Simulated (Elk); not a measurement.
## Core-level binding energy of Ga in Ga2Pt

```xyz
3
Lattice="0.0000 2.9555 2.9555 2.9555 0.0000 2.9555 2.9555 2.9555 0.0000" Properties=species:S:1:pos:R:3 pbc="T T T"
Ga    1.4777    1.4777    1.4777
Ga    4.4332    4.4332    4.4332
Pt    0.0000    0.0000    0.0000
```

The cell is entry 9009033 of the Crystallography Open Database, unrelaxed.

Level of theory: DFT with PBE, scalar-relativistic, in Elk 11.2.3 (with local patches); a Γ-centred 8×8×8 k mesh, Fermi–Dirac smearing of 0.082 eV, R·Kmax = 7, lmax = 8, sphere radii Ga 2.12, Pt 2.47 bohr, no spin polarisation. all-electron APW+lo with Dirac cores.

Spin–orbit coupling is left out of the bands (the Dirac cores keep it), which matters for the heavy atoms. Elk's basis wasn't converged run by run.

Part or all of an electron is taken from a core state of atom 1 (Ga) and put into the lowest empty bands, so the cell stays neutral. The hole repeats at 4.2 Å and is shared by both spins, which makes its energy higher than that of a spin-polarised hole, most of all for deep s shells.

| hole | ground-state level below the Fermi level (eV) | ΔE per electron (eV) | level below the new Fermi level (eV) | valence charge drawn into the sphere (e) |
| --- | --- | --- | --- | --- |
| 0.50 in 1s | 10222.56 | 10314.52 | 10406.30 | 0.354 |
| 1.00 in 1s | 10222.56 | 10405.87 | 10587.60 | ? |

(1) Fill in "valence charge drawn into the sphere (e)" for the row "1.00 in 1s".

(2) Which two entries should agree by Slater's transition-state argument, and do they?

Answers

(1) 0.722.

(2) The level at half a hole and the energy of the whole hole: 10406.30 against 10405.87 eV, a difference of 0.42 eV. The whole hole costs 183.3 eV more than the depth of the ground-state level.

Cost: 3 timed runs behind this (inputs of 3 atoms) took 51 to 70 s of wall time each, on one thread of Intel Xeon Platinum 8259CL (Skylake/Cascade Lake). Launch command: `OMP_NUM_THREADS=1 elk`. The hosts were shared with other jobs.
